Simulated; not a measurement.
Runs of the program on BPO4. The structure is tetragonal, space group I-4 (No. 82). Conventional cell: a = 4.332 Å, b = 4.332 Å, c = 6.640 Å, α = 90.00°, β = 90.00°, γ = 90.00°. P (site symmetry -4) is surrounded by 4 O at 1.54 Å. O (site symmetry 1) is surrounded by 1 B at 1.44 Å and 1 P at 1.54 Å. Around B (site symmetry -4) lie 4 O at 1.44 Å.

```csv
task,level,cell,k mesh,cutoff (eV),smearing,level,run kind,points for each segment of the path,gap on the mesh (eV),pressure (GPa),relaxed volume (Å³/atom),largest force (eV/Å)
relaxation of cell and atoms,PBEsol,relaxed,9 × 9 × 9,420,fermi-dirac 0.05 eV,-,-,-,7.34,0.0,10.64,-
band structure,PBE0,as given,6 × 6 × 6,420,fixed,pbe0,scf,-,10.23,-,-,1.62
relaxation of cell and atoms,r2SCAN,relaxed,9 × 9 × 9,500,fermi-dirac 0.05 eV,-,-,-,8.27,0.0,(b),0.01
band structure,LDA,as given,9 × 9 × 9,420,fermi-dirac 0.05 eV,-,-,14,(a),-1.2,-,1.33
relaxation of cell and atoms,LDA,relaxed,9 × 9 × 9,420,fermi-dirac 0.05 eV,-,-,-,7.45,0.0,10.26,-
band structure,r2SCAN,as given,9 × 9 × 9,500,fermi-dirac 0.05 eV,-,-,14,8.21,1.9,-,1.59
band structure,PBEsol,as given,9 × 9 × 9,420,fermi-dirac 0.05 eV,-,-,14,7.39,4.4,-,1.31
band structure,HSE06,as given,6 × 6 × 6,420,fixed,hse06,scf,-,(c),-,-,1.61
```

Alike in all rows: potentials or basis built-in PAW; no spin polarisation.

Task: Estimate the missing entries.

Result: (a) 7.27; (b) 10.51; (c) 9.46.

Caveats: the PAW data sets come from PBE, with cores solved anew for the run's functional, which leaves a small shift of forces and pressure; forces of over 1 eV/Å show positions far from the minimum, so gaps and moduli don't describe the material at rest (some runs); odd divisions of the mesh miss points on the zone boundary, where band edges often lie, so the gap on the mesh can be too wide (some runs); the plane-wave basis is chosen anew once the cell has moved, so the energies of steps on either side of that aren't comparable (some runs).

A k mesh can miss the band edges.

Not every run made on this cell is shown here.

Timing: 8 timed runs behind this (inputs of 6 atoms) took 26 s to 4 min of wall time each (median 61 s), on 2 threads of AMD EPYC 7R13 (Zen 3) or Intel Xeon at 2.5 GHz (Skylake/Cascade Lake), plus one NVIDIA H100 GPU for 2 of the runs. Among them: PBE0 band structure, 26 s on one NVIDIA H100 GPU, with 2 threads; HSE06 band structure, 26 s on one NVIDIA H100 GPU, with 2 threads; LDA band structure, 45 s on 2 threads; r2SCAN band structure, 78 s on 2 threads; LDA cell relaxation, 2.7 min on 2 threads; r2SCAN cell relaxation, 4 min on 2 threads. This isn't a like-for-like benchmark. The hosts were shared with other jobs. The program was a development build.
